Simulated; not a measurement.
# WC: energies, forces and stress near the listed structure

Aim: see how energy, forces, stress and gap of WC answer to moves of single atoms, distortions that keep the symmetry. Nothing is relaxed unless a step says so.

Program: an electronic-structure code. Level of theory: DFT PBEsol, scalar-relativistic, plane waves, PAW. These are calculated values, not measurements.

1 further run of the same task is left out (it didn't finish).

### Step 1. The structure to begin with

The structure is cubic, space group Fm-3m (No. 225). Conventional cell: a = 4.385 Å, b = 4.385 Å, c = 4.385 Å, α = 90.00°, β = 90.00°, γ = 90.00°. W (site symmetry m-3m) is surrounded by 6 C at 2.19 Å. C (site symmetry m-3m) is surrounded by 6 W at 2.19 Å.

As a file:

```cif
data_structure
_symmetry_space_group_name_H-M 'Fm-3m'
_symmetry_Int_Tables_number 225
_cell_length_a 4.3854
_cell_length_b 4.3854
_cell_length_c 4.3854
_cell_angle_alpha 90.000
_cell_angle_beta 90.000
_cell_angle_gamma 90.000
_cell_volume 84.34
loop_
_atom_site_label
_atom_site_type_symbol
_atom_site_symmetry_multiplicity
_atom_site_Wyckoff_symbol
_atom_site_fract_x
_atom_site_fract_y
_atom_site_fract_z
_atom_site_occupancy
W1 W 4 a 0.00000 0.00000 0.00000 1
C1 C 4 b 0.50000 0.00000 0.00000 1
```

The structure comes from the Materials Project (structure only).

### Step 2. A single atom displaced

Against the listed cell: atom 2 (C) moved by 0.04 Å.

Contents of input.yaml:

```yaml
crystal:
  lattice:
    - [0.0, 2.192684, 2.192684]
    - [2.192684, 0.0, 2.192684]
    - [2.192684, 2.192684, 0.0]
  atoms:
    - { symbol: W, position: [0.0, 0.0, 0.0] }
    - { symbol: C, position: [0.4897386035, 0.5102613965, 0.5102613965] }
basis:
  ecutwfc: 420
kpoints:
  mp_grid: { grid: [14, 14, 14] }
hamiltonian:
  xc: pbesol
scf:
  occupations: { method: gaussian, width: 0.1 }
output:
  forces: true
  stress: true
  eigenvalues: true
```

Launch:

```console
$ dft run input.yaml --threads 1 --pin off --max-ram 1331MiB --backend cpu --events-out ev --progress --plain --runs-dir out
```

The program printed, shortened:

```text
Warning: RAYON_NUM_THREADS=1 ignored (pool sized by the plan → 1); use --threads N
[...]
Pseudopotentials: kind: paw
Pseudopotential: W, paw, valence charge 14, recommended cutoff 420 eV (normal), W.paw
Pseudopotential: C, paw, valence charge 4, recommended cutoff 420 eV (normal), C.paw
Functional definition: PBEsol
[...]
Crystal: 2 atoms, lattice volume = 21.084 Å³
Basis set: ecut = 420 eV, 411 PW (Γ), exchange–correlation on 48×48×48 points (8 copies of the dense FFT grid, shifted against one another)
Bands: 13, of which v1, the nominal top of the filled ones, is band 9 counted from 1 (8 counted from 0)
Symmetry: 8 space group operations
Space group: I4mm (ITA 107), of the structure as read, at distance tolerance 2.8e-5 Å
k-points: 244 of 2744 (time reversal used)
[...]
SCF iter   1: F=—  HF=-10502.802204 eV  |F-HF|=—  |Δ(HF+E_count)|=         —  Δρ=6.43e-3  dr2=7.27e-3  ethr=1.77e-3  ⟨swp⟩=5.0  Hψ=35545  notcnv=0  defer=234
[...]
SCF iter   6: F=-10502.800577 eV  HF=-10502.800577 eV  |F-HF|=1.41e-9  |Δ(HF+E_count)|=   1.94e-8  Δρ=5.15e-6  dr2=2.62e-9  ethr=2.76e-10  ⟨swp⟩=6.2  Hψ=17569  notcnv=0
[...]
SCF converged after 6 iterations
Free energy (F): -10502.800577 eV
[...]
E sigma→0 (E₀):  -10502.797234 eV
Entropy (-TS):   -0.006686 eV (-3.343 meV/atom)
Fermi energy:    21.580683 eV
[...]
--- Forces (eV/Å), atoms counted from 1 ---
  atom   1  W      0.28925717     0.00000000     0.00000000
  atom   2  C     -0.28923896    -0.00000000     0.00000000
[...]
--- Stress (GPa, compression-positive) ---
       -9.023060       0.000000       0.000000
        0.000000     -10.126772       0.000000
        0.000000       0.000000     -10.126772
  P = ⅓ Tr σ = -9.7589 GPa (-97.589 kbar)
--- Band table (eV; the first three rows and the last of 244) ---
  k-point 0: bands = ["-53.7020", "-17.7311", "-17.7296", "-17.7296", "5.8457", "18.7923", "18.7923", "18.8504", "20.1597", "20.6401", "20.6639", "20.6639", "21.0981", "28.0777", "31.2296", "44.7292", "44.7292"]
[...]
```

Run time: 16 s. Hardware: 1 thread of an x86-64 CPU, shared host; peak memory 0.41 GiB.

### Step 3. A change within the space group

The change: strain xx, yy, zz, yz, xz, xy = +2.7, +2.7, +2.7, +0.0, +0.0, +0.0 %.

Contents of input.yaml:

```yaml
crystal:
  lattice:
    - [0.0, 2.2529389563, 2.2529389563]
    - [2.2529389563, 0.0, 2.2529389563]
    - [2.2529389563, 2.2529389563, 0.0]
  atoms:
    - { symbol: W, position: [0.0, 0.0, 0.0] }
    - { symbol: C, position: [0.5, 0.5, 0.5] }
basis:
  ecutwfc: 420
kpoints:
  mp_grid: { grid: [16, 16, 16] }
hamiltonian:
  xc: pbesol
scf:
  occupations: { method: gaussian, width: 0.1 }
output:
  forces: true
  stress: true
  eigenvalues: true
  write_density: true
  write_potential: true
  elf: true
  volumetric_format: npy
```

Launch:

```console
$ dft run input.yaml --threads 1 --pin off --max-ram 1331MiB --backend cpu --events-out ev --progress --plain --runs-dir out
```

The program printed, shortened:

```text
Warning: RAYON_NUM_THREADS=1 ignored (pool sized by the plan → 1); use --threads N
[...]
[... 4 set-up lines as earlier in the session ...]
[...]
Crystal: 2 atoms, lattice volume = 22.871 Å³
Basis set: ecut = 420 eV, 459 PW (Γ), exchange–correlation on 48×48×48 points (8 copies of the dense FFT grid, shifted against one another)
Bands: 13, of which v1, the nominal top of the filled ones, is band 9 counted from 1 (8 counted from 0)
Symmetry: 48 space group operations
Space group: Fm-3m (ITA 225), of the structure as read, at distance tolerance 2.8e-5 Å
k-points: 145 of 4096
[...]
SCF iter   1: F=—  HF=-10502.557789 eV  |F-HF|=—  |Δ(HF+E_count)|=         —  Δρ=5.78e-3  dr2=6.68e-3  ethr=1.77e-3  ⟨swp⟩=5.0  Hψ=20739  notcnv=0  defer=139
[...]
SCF iter   6: F=-10502.556233 eV  HF=-10502.556233 eV  |F-HF|=7.28e-12  |Δ(HF+E_count)|=   3.76e-9  Δρ=9.00e-7  dr2=4.49e-11  ethr=6.02e-11  ⟨swp⟩=9.2  Hψ=13993  notcnv=0
[...]
SCF converged after 6 iterations
Free energy (F): -10502.556233 eV
[...]
E sigma→0 (E₀):  -10502.553125 eV
Entropy (-TS):   -0.006216 eV (-3.108 meV/atom)
Fermi energy:    19.692944 eV
[...]
--- Forces (eV/Å), atoms counted from 1 ---
  atom   1  W     -0.00000000     0.00000000    -0.00000000
  atom   2  C      0.00000000    -0.00000000    -0.00000000
[...]
--- Stress (GPa, compression-positive) ---
      -33.542803      -0.000000      -0.000000
       -0.000000     -33.542803      -0.000000
       -0.000000       0.000000     -33.542803
  P = ⅓ Tr σ = -33.5428 GPa (-335.428 kbar)
--- Band table (eV; the first three rows and the last of 145) ---
  k-point 0: bands = ["-55.6870", "-19.7180", "-19.7180", "-19.7180", "4.6238", "17.2075", "17.2075", "17.2075", "18.7775", "18.7775", "18.8172", "18.8172", "18.8172", "25.2776", "29.3803", "41.4239", "41.4239"]
[...]
```

Wall time 8.9 s (1 thread of an x86-64 CPU, shared host); peak memory 0.35 GiB.

Axes a, b and c in the maps are those of this run's conventional cell (a, b, c = 4.506, 4.506, 4.506 Å).

Density in a lattice plane of the grid's cell (edges 4.51 and 4.51 Å, at 0.000 of the third edge), which holds W and C.

Ten even steps from '0' (0.26 e/Å³) to '9' (5.15 e/Å³):
```
999631001122222110013699
997420000112221100002479
543200000011111000000234
111000000000000000000011
000000000000000000000000
000000000011111000000000
111000000234543200000011
221100002479997420000112
222110013699999631001122
222110014798689741001122
222110013699999631001122
221100002479997420000112
111000000234543200000011
000000000011111000000000
000000000000000000000000
111000000000000000000011
543200000011111000000234
997420000112221100002479
999631001122222110013699
689741001122222110014798
```
Columns run along the first of these edges and rows up along the second, over one cell in 24 and 20 even steps from the bottom left corner. Atoms in the plane (fractional): W at (0.00, 0.00), W at (0.50, 0.50), C at (0.00, 0.50), C at (0.50, 0.00).

ELF in the same plane.

Values, 12 rows by 12 columns:
```
0.51 0.70 0.44 0.30 0.70 0.68 0.46 0.68 0.70 0.30 0.44 0.70
0.53 0.44 0.23 0.29 0.56 0.70 0.74 0.70 0.56 0.29 0.23 0.44
0.31 0.30 0.29 0.30 0.29 0.30 0.31 0.30 0.29 0.30 0.29 0.30
0.74 0.70 0.56 0.29 0.23 0.44 0.53 0.44 0.23 0.29 0.56 0.70
0.46 0.68 0.70 0.30 0.44 0.70 0.51 0.70 0.44 0.30 0.70 0.68
0.00 0.46 0.74 0.31 0.53 0.51 0.00 0.51 0.53 0.31 0.74 0.46
0.46 0.68 0.70 0.30 0.44 0.70 0.51 0.70 0.44 0.30 0.70 0.68
0.74 0.70 0.56 0.29 0.23 0.44 0.53 0.44 0.23 0.29 0.56 0.70
0.31 0.30 0.29 0.30 0.29 0.30 0.31 0.30 0.29 0.30 0.29 0.30
0.53 0.44 0.23 0.29 0.56 0.70 0.74 0.70 0.56 0.29 0.23 0.44
0.51 0.70 0.44 0.30 0.70 0.68 0.46 0.68 0.70 0.30 0.44 0.70
0.00 0.51 0.53 0.31 0.74 0.46 0.00 0.46 0.74 0.31 0.53 0.51
```
Columns run along the first of these edges and rows up along the second, over one cell in 12 and 12 even steps from the bottom left corner. Atoms in the plane (fractional): W at (0.00, 0.00), W at (0.50, 0.50), C at (0.00, 0.50), C at (0.50, 0.00).

Both are smooth fields of the valence electrons: close to the nuclei they are not physical.

Outside the cores ELF peaks at 0.77 in the shell around C, 0.7 Å from C.

### Step 4. A distortion that keeps the symmetry

The change: strain xx, yy, zz, yz, xz, xy = +1.5, +1.5, +1.5, +0.0, +0.0, +0.0 %.

Contents of input.yaml:

```yaml
crystal:
  lattice:
    - [0.0, 2.224894528, 2.224894528]
    - [2.224894528, 0.0, 2.224894528]
    - [2.224894528, 2.224894528, 0.0]
  atoms:
    - { symbol: W, position: [0.0, 0.0, 0.0] }
    - { symbol: C, position: [0.5, 0.5, 0.5] }
basis:
  ecutwfc: 420
kpoints:
  mp_grid: { grid: [16, 16, 16] }
hamiltonian:
  xc: pbesol
scf:
  occupations: { method: gaussian, width: 0.1 }
output:
  forces: true
  stress: true
  eigenvalues: true
  populations: true
```

Launch:

```console
$ dft run input.yaml --threads 1 --pin off --max-ram 1331MiB --backend cpu --events-out ev --progress --plain --runs-dir out
```

The program printed, shortened:

```text
Warning: RAYON_NUM_THREADS=1 ignored (pool sized by the plan → 1); use --threads N
[...]
[... 4 set-up lines as earlier in the session ...]
[...]
Crystal: 2 atoms, lattice volume = 22.027 Å³
Basis set: ecut = 420 eV, 411 PW (Γ), exchange–correlation on 48×48×48 points (8 copies of the dense FFT grid, shifted against one another)
Bands: 13, of which v1, the nominal top of the filled ones, is band 9 counted from 1 (8 counted from 0)
[... 2 set-up lines as earlier in the session ...]
k-points: 145 of 4096
[...]
SCF iter   1: F=—  HF=-10502.709764 eV  |F-HF|=—  |Δ(HF+E_count)|=         —  Δρ=5.99e-3  dr2=6.79e-3  ethr=1.77e-3  ⟨swp⟩=5.0  Hψ=20749  notcnv=0  defer=148
[...]
SCF converged after 6 iterations
Free energy (F): -10502.708193 eV
[...]
E sigma→0 (E₀):  -10502.705267 eV
Entropy (-TS):   -0.005851 eV (-2.926 meV/atom)
Fermi energy:    20.580461 eV
[...]
--- Forces (eV/Å), atoms counted from 1 ---
  atom   1  W     -0.00000000     0.00000000     0.00000000
  atom   2  C      0.00000000    -0.00000000     0.00000000
[...]
--- Stress (GPa, compression-positive) ---
      -23.828889       0.000000       0.000000
        0.000000     -23.828889       0.000000
       -0.000000      -0.000000     -23.828889
  P = ⅓ Tr σ = -23.8289 GPa (-238.289 kbar)
--- Band table (eV; the first three rows and the last of 145) ---
  k-point 0: bands = ["-54.7838", "-18.8141", "-18.8141", "-18.8141", "5.1733", "17.9549", "17.9549", "17.9549", "19.6233", "19.6233", "19.6263", "19.6263", "19.6263", "26.5525", "30.2258", "42.9344", "42.9344"]
[...]
--- Löwdin populations: 2 sites ---
  site symbol       q [e]
     0      W     13.1447
     1      C      4.7847
  spilling = 0.003925 (of n_electrons = 18.000000)
```

It took 8.2 s on 1 thread of an x86-64 CPU, shared host; peak memory 0.35 GiB.

Per atom:

```
atom  Löwdin electrons
  W1             13.14
  C2              4.78
```

### Step 5. A change within the space group

Against the listed cell: strain xx, yy, zz, yz, xz, xy = +4.0, +4.0, +4.0, +0.0, +0.0, +0.0 %.

input.yaml: that of step 4 with these lines changed.

```diff
@@ -2,5 +2,5 @@
   lattice:
-    - [0.0, 2.224894528, 2.224894528]
-    - [2.224894528, 0.0, 2.224894528]
-    - [2.224894528, 2.224894528, 0.0]
+    - [0.0, 2.2806983358, 2.2806983358]
+    - [2.2806983358, 0.0, 2.2806983358]
+    - [2.2806983358, 2.2806983358, 0.0]
   atoms:
@@ -21 +21,5 @@
   populations: true
+  write_density: true
+  write_potential: true
+  elf: true
+  volumetric_format: npy
```

Launch:

```console
$ dft run input.yaml --threads 1 --pin off --max-ram 1331MiB --backend cpu --events-out ev --progress --plain --runs-dir out
```

The program printed, shortened:

```text
Warning: RAYON_NUM_THREADS=1 ignored (pool sized by the plan → 1); use --threads N
[...]
[... 4 set-up lines as earlier in the session ...]
[...]
Crystal: 2 atoms, lattice volume = 23.726 Å³
Basis set: ecut = 420 eV, 459 PW (Γ), exchange–correlation on 48×48×48 points (8 copies of the dense FFT grid, shifted against one another)
Bands: 13, of which v1, the nominal top of the filled ones, is band 9 counted from 1 (8 counted from 0)
[... 1 set-up line as earlier in the session ...]
Space group: Fm-3m (ITA 225), of the structure as read, at distance tolerance 2.9e-5 Å
k-points: 145 of 4096
[...]
SCF iter   1: F=—  HF=-10502.356867 eV  |F-HF|=—  |Δ(HF+E_count)|=         —  Δρ=5.75e-3  dr2=7.09e-3  ethr=1.77e-3  ⟨swp⟩=5.0  Hψ=20590  notcnv=0  defer=133
[...]
SCF converged after 6 iterations
Free energy (F): -10502.355251 eV
[...]
E sigma→0 (E₀):  -10502.351935 eV
Entropy (-TS):   -0.006634 eV (-3.317 meV/atom)
Fermi energy:    18.850410 eV
[...]
--- Forces (eV/Å), atoms counted from 1 ---
  atom   1  W     -0.00000000     0.00000000     0.00000000
  atom   2  C      0.00000000    -0.00000000    -0.00000000
[...]
--- Stress (GPa, compression-positive) ---
      -41.406061      -0.000000       0.000000
        0.000000     -41.406061       0.000000
        0.000000       0.000000     -41.406061
  P = ⅓ Tr σ = -41.4061 GPa (-414.061 kbar)
--- Band table (eV; the first three rows and the last of 145) ---
  k-point 0: bands = ["-56.5447", "-20.5754", "-20.5754", "-20.5754", "4.1083", "16.4963", "16.4963", "16.4963", "17.9748", "17.9748", "18.0515", "18.0515", "18.0515", "24.0675", "28.5755", "39.9970", "39.9970"]
[...]
--- Löwdin populations: 2 sites ---
  site symbol       q [e]
     0      W     13.1251
     1      C      4.8027
  spilling = 0.004009 (of n_electrons = 18.000000)
```

Wall time 8.4 s (1 thread of an x86-64 CPU, shared host); peak memory 0.35 GiB.

By site:

```
atom  Löwdin electrons
  W1             13.13
  C2              4.80
```

Axes a, b and c in the maps are those of this run's conventional cell (a, b, c = 4.561, 4.561, 4.561 Å).

Density in a lattice plane of the grid's cell (edges 4.56 and 4.56 Å, at 0.000 of the third edge), which holds W and C.

Values in e/Å³, 12 rows by 12 columns:
```
5.31 4.43 1.33 0.44 0.64 1.26 1.58 1.26 0.64 0.44 1.33 4.43
2.04 1.33 0.47 0.29 0.38 0.64 0.82 0.64 0.38 0.29 0.46 1.33
0.54 0.44 0.29 0.24 0.29 0.44 0.54 0.44 0.29 0.24 0.29 0.44
0.82 0.64 0.38 0.29 0.47 1.33 2.04 1.33 0.46 0.29 0.38 0.64
1.58 1.26 0.64 0.44 1.33 4.43 5.31 4.43 1.33 0.44 0.64 1.26
1.64 1.58 0.82 0.54 2.04 5.31 3.54 5.31 2.04 0.54 0.82 1.58
1.58 1.26 0.64 0.44 1.33 4.43 5.31 4.43 1.33 0.44 0.64 1.26
0.82 0.64 0.38 0.29 0.46 1.33 2.04 1.33 0.47 0.29 0.38 0.64
0.54 0.44 0.29 0.24 0.29 0.44 0.54 0.44 0.29 0.24 0.29 0.44
2.04 1.33 0.46 0.29 0.38 0.64 0.82 0.64 0.38 0.29 0.47 1.33
5.31 4.43 1.33 0.44 0.64 1.26 1.58 1.26 0.64 0.44 1.33 4.43
3.54 5.31 2.04 0.54 0.82 1.58 1.64 1.58 0.82 0.54 2.04 5.31
```
Columns run along the first of these edges and rows up along the second, over one cell in 12 and 12 even steps from the bottom left corner. Atoms in the plane (fractional): W at (0.00, 0.00), W at (0.50, 0.50), C at (0.00, 0.50), C at (0.50, 0.00).

ELF in the same plane.

Ten even steps from ' ' (0.00) to '@' (0.77):
```
::==%%@@**----##@@@@##--::--##@@@@##----**@@%%==
##%%@@%%==::--**@@@@@@%%##%%@@@@@@**--::==%%@@%%
####**++--::--++##@@@@@@@@@@@@@@##++--::--++**##
==----::::::--==++**##########**++==--::::::----
------------------------------------------------
######**++==--::::::----==----::::::--==++**####
@@@@@@@@##++--::--++**######**++--::--++##@@@@@@
##%%@@@@@@**--::==%%@@%%##%%@@%%==::--**@@@@@@%%
::--##@@@@##----**@@%%==::==%%@@**----##@@@@##--
  ..**@@@@##----##@@**..  ..**@@##----##@@@@**..
::--##@@@@##----**@@%%==::==%%@@**----##@@@@##--
##%%@@@@@@**--::==%%@@%%##%%@@%%==::--**@@@@@@%%
@@@@@@@@##++--::--++**######**++--::--++##@@@@@@
######**++==--::::::----==----::::::--==++**####
------------------------------------------------
==----::::::--==++**##########**++==--::::::----
####**++--::--++##@@@@@@@@@@@@@@##++--::--++**##
##%%@@%%==::--**@@@@@@%%##%%@@@@@@**--::==%%@@%%
::==%%@@**----##@@@@##--::--##@@@@##----**@@%%==
  ..**@@##----##@@@@**..  ..**@@@@##----##@@**..
```
Columns run along the first of these edges and rows up along the second, over one cell in 24 and 20 even steps from the bottom left corner. Atoms in the plane (fractional): W at (0.00, 0.00), W at (0.50, 0.50), C at (0.00, 0.50), C at (0.50, 0.00).

Both are smooth fields of the valence electrons: close to the nuclei they are not physical.

Maxima of ELF outside the ion cores: 0.77 in the shell around C, 0.7 Å from C.

### Step 6. Results

| step | case | energy (meV/atom) | pressure (GPa) | largest force (eV/Å) | gap on the mesh (eV) |
| --- | --- | --- | --- | --- | --- |
| 2 | a single atom displaced | +0.0 | -9.8 | 0.29 | 0.00 |
| 3 | a change within the space group | +122.1* | -33.5 | 0.00 | 0.00 |
| 4 | a distortion that keeps the symmetry | +46.0* | -23.8 | 0.00 | 0.00 |
| 5 | a change within the space group | +222.6* | -41.4 | 0.00 | 0.00 |

Energies are counted from step 2, with the smearing taken to zero; a star marks another k mesh, which can shift energies by itself, so starred rows don't rank against the others. A gap of 0.00 means none on the mesh at this level.

**Reading.** Among the distorted cells of the listed formula and level the largest force, 0.29 eV/Å, comes in step 2, shared by 2 atoms. The pressure is -9.8 GPa in the smallest cell and -41.4 GPa in the largest; between them shape and moved atoms count too. The distorted cells of the listed formula and level show no gap on the mesh. Spin-orbit coupling is left out for W.
